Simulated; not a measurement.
**MgO (Fm-3m): a vacancy on Mg**

An exercise on one series of results from a longer session: the logs are not shown, and one member is left open.

Program: an electronic-structure code. Level of theory: DFT PBEsol, scalar-relativistic, plane waves, PAW. These are calculated values, not measurements.

4 further runs of the same task are left out: 4 set aside as unsound or not needed.

**The system as given**

The cell holds 31 atoms (Mg15O16): a = 7.299 Å, b = 7.299 Å, c = 7.299 Å, α = 109.47°, β = 109.47°, γ = 109.47°.

The coordinates of this cell stand in the input of its own run.

The host was relaxed before at PBEsol: a = 4.214 Å, b = 4.214 Å, c = 4.214 Å, α = 90.00°, β = 90.00°, γ = 90.00° (conventional cell), 9.354 Å³/atom.

Places, in fractions of the supercell: a vacancy on Mg at (0.250, 0.750, 0.000). Its neighbours start displaced at random by about 0.03 Å.

Set-up of the first run:

Input file input.yaml:

```yaml
crystal:
  lattice:
    - [0.0, 2.1070232013, 2.1070232013]
    - [2.1070232013, 0.0, 2.1070232013]
    - [2.1070232013, 2.1070232013, 0.0]
  atoms:
    - { symbol: Mg, position: [0.0, 0.0, 0.0] }
    - { symbol: O, position: [0.5, 0.5, 0.5] }
basis:
  ecutwfc: 420
  xc_grid: 2
kpoints:
  mp_grid: { grid: [10, 10, 10] }
  band_path: { path: [VBM, CBM], npoints: 2 }
hamiltonian:
  xc: pbesol
scf:
  occupations: { method: gaussian, width: 0.02 }
output:
  forces: true
  stress: true
  eigenvalues: true
```

On the command line:

```bash
> dft run input.yaml --threads 8 --pin off --max-ram 16384MiB --backend cpu --events-out ev --progress --plain --runs-dir out
```

Among the steps run: Band edges of the host over the zone; Dielectric tensors of the host, without U; The perfect crystal in the supercell of 32 atoms; Charge 0, atoms relaxed; Charge -1, atoms relaxed; Charge -2, atoms relaxed.

One of the session's tables, all rows but one given; the rest of the session is left out.

It belongs to the step «How the shell moved». 

```
      state  cell moment (μB)
ideal sites              0.00
   charge 0                 ?
  charge -1              1.00
  charge -2              0.00
```

**Question.** Estimate the row for charge 0.

The run gave: cell moment (μB): 2.00. In the column «cell moment (μB)» it is the highest.

To keep in mind: The program doubts the potential alignment. Warnings in the runs' records: seeded moment not kept.

Run times: 7 of the runs behind this took 0.62 to 72 s of wall time each (median 4 s), on 8 threads of Arm Neoverse V1. For example: PBEsol cell relaxation (2 atoms), 1.5 s; PBEsol single point (32 atoms), 2.2 s; PBEsol phonon run, 4 s; PBEsol relaxation (3 runs, 31 atoms), 46 to 72 s each. The times give a sense of scale, and aren't a controlled comparison. The machines were shared, so the times are rough. The program was a development build.
